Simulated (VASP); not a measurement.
Crystal: BaHg.

```
Ba Hg
1.0
     4.17876    0.00000    0.00000
     0.00000    4.17876    0.00000
     0.00000    0.00000    4.17876
Ba Hg
1 1
Direct
  0.00000 0.00000 0.00000
  0.50000 0.50000 0.50000
```

The cell comes from a database or a generator and needn't be the stable form of this composition.

- Program: VASP 6.6.1
- Task: relaxation of cell and atoms
- Functional: PBE
- Potentials or basis: VASP PAW PBE potentials, release 64 (Ba_sv, Hg)
- Cutoff: 600 eV
- k mesh: 10 × 10 × 10
- Occupations: gaussian, width 0.1 eV
- Spin: no spin polarisation

At the start: pressure 0.7 GPa; volume 36.48 Å³/atom.

Problem. How do energy, volume and symmetry change on relaxing?

Solution. Over 3 steps the energy falls by 2.5 meV/atom and the volume is 37.61 Å³/atom (+3.1 %); space group Pm-3m (No. 221, to 0.05 Å).

Step by step:
| step | energy change (eV) | largest force (eV/Å) | pressure (GPa) | volume (Å³) |
| --- | --- | --- | --- | --- |
| 1 | 0.0000 | 0.0000 | 0.74 | 72.97 |
| 2 | -0.0048 | 0.0000 | 0.14 | 74.77 |
| 3 | -0.0050 | 0.0000 | -0.01 | 75.22 |

Final structure:
```
Ba Hg
1.0
     4.22131    0.00000    0.00000
     0.00000    4.22131    0.00000
     0.00000    0.00000    4.22131
Ba Hg
1 1
Direct
  0.00000 0.00000 0.00000
  0.50000 0.50000 0.50000
```

The PBE cell relaxation behind this (2 atoms in its input) took 1.9 min (wall time) on one MPI rank of Intel Xeon Platinum 8559C (Emerald Rapids). Command: `mpirun -np 1 vasp_std > vasp.out`. The host was shared with other jobs, which can slow a run.
